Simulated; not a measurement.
Wanted: the native input for a run.

```yaml
Task: relaxation of cell and atoms
Functional: RPBE
Potentials_or_basis: built-in PAW
Cutoff: "420 eV (not typed: the program's choice for these potentials)"
k_mesh: 9 × 9 × 9
Occupations: fermi-dirac, width 0.05 eV
Spin: no spin polarisation
```

The system is YN.

```xyz
2
Lattice="0.0000 2.4385 2.4385 2.4385 0.0000 2.4385 2.4385 2.4385 0.0000" Properties=species:S:1:pos:R:3 pbc="T T T"
Y     0.0000    0.0000    0.0000
N     2.4385    2.4385    2.4385
```

These files were run (other wordings do the same):

input.yaml

```yaml
crystal:
  lattice:
    - [0.0, 2.4385, 2.4385]
    - [2.4385, 0.0, 2.4385]
    - [2.4385, 2.4385, 0.0]
  atoms:
    - { symbol: "Y", position: [0.0, 0.0, 0.0] }
    - { symbol: "N", position: [0.5, 0.5, 0.5] }
hamiltonian:
  xc: rpbe
  pseudopotentials: { kind: paw }
kpoints:
  mp_grid: { grid: [9, 9, 9] }
scf:
  occupations: { method: fermi_dirac, width: 0.05 }
output:
  forces: true
  stress: true
  eigenvalues: true
relax:
  f_tol: 0.01
  max_steps: 40
  cell: { stress_tol: 0.05 }
```

Potentials or basis: built-in PAW.

The run is started by

```sh
$ dft run input.yaml --threads 2 --pin off --max-ram 5632MiB --backend cpu --events-out ev --progress --plain --runs-dir out
```

Results of the run:

| Quantity | Value |
| --- | --- |
| Relaxed volume | 15.07 Å³/atom |
| Relaxed cell | a = 3.493 Å, b = 3.493 Å, c = 3.493 Å, α = 60.00°, β = 60.00°, γ = 60.00° |
| Space group after relaxing (to 0.05 Å) | Fm-3m (No. 225) |
| Energy gained by relaxing | 10.7 meV/atom |
| Ionic steps | 7 |
| Pressure after relaxing | 0.0 GPa |
| Band gap on the k mesh | 0.35 eV, indirect (least direct gap 0.78 eV) |

Caveat: odd divisions of the mesh miss points on the zone boundary, where band edges often lie, so the gap on the mesh can be too wide; the plane-wave basis is chosen anew once the cell has moved, so the energies of steps on either side of that aren't comparable; the PAW data sets come from PBE, with cores solved anew for the run's functional, which leaves a small shift of forces and pressure.

It took 3.3 s on 2 threads of Arm Neoverse V2, on a shared host, peak memory 0.29 GiB.
